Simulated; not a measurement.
InBi:

```
Bi In
1.0
     4.95890    0.00000    0.00000
     0.00000    4.95890    0.00000
     0.00000    0.00000    4.83960
Bi In
2 2
Direct
  0.50000 0.00000 0.60820
  0.00000 0.50000 0.39180
  0.50000 0.50000 0.00000
  0.00000 0.00000 0.00000
```

Base run:

```yaml
Program: an electronic-structure code
Functional: LDA
Potentials_or_basis: built-in PAW
Cutoff: "420 eV (not typed: the program's choice for these potentials)"
k_mesh: 6 × 6 × 6
Occupations: fermi-dirac, width 0.05 eV
Spin: spin-orbit coupling, no magnetisation
```

Its results: band gap on the k mesh none (metal or under the smearing width); pressure -1.4 GPa; largest force 0.116 eV/Å.

**Question.** After a change of settings the same cell gave: band gap on the k mesh none (metal or under the smearing width); pressure 0.0 GPa; largest force 0.006 eV/Å. Which change was it?
A. functional from LDA to PBEsol
B. functional from LDA to BLYP; spin from spin-orbit coupling, no magnetisation to no spin polarisation; potential files from those of the base run to others of the same set
C. functional from LDA to PBE; cutoff from 420 eV (not typed: the program's choice for these potentials) to 800 eV; spin from spin-orbit coupling, no magnetisation to no spin polarisation; potential files from those of the base run to others of the same set
D. functional from LDA to PBE

**Answer.** A.

PBEsol binds less tightly than LDA, so the same cell stands under more pressure.

Caveats: the PAW data sets come from PBE, with cores solved anew for the run's functional, which leaves a small shift of forces and pressure.

Wall-clock times with 4 atoms in the input: PBE single point, 9 s; BLYP band structure, 13 s; PBEsol band structure with spin-orbit coupling, 1.9 min; PBE band structure with spin-orbit coupling, 2 min; LDA band structure with spin-orbit coupling, 3.1 min. They ran on 2 threads of Arm Neoverse V2. Each time covers all that its run computed. The hosts were shared, and the program was a development build.
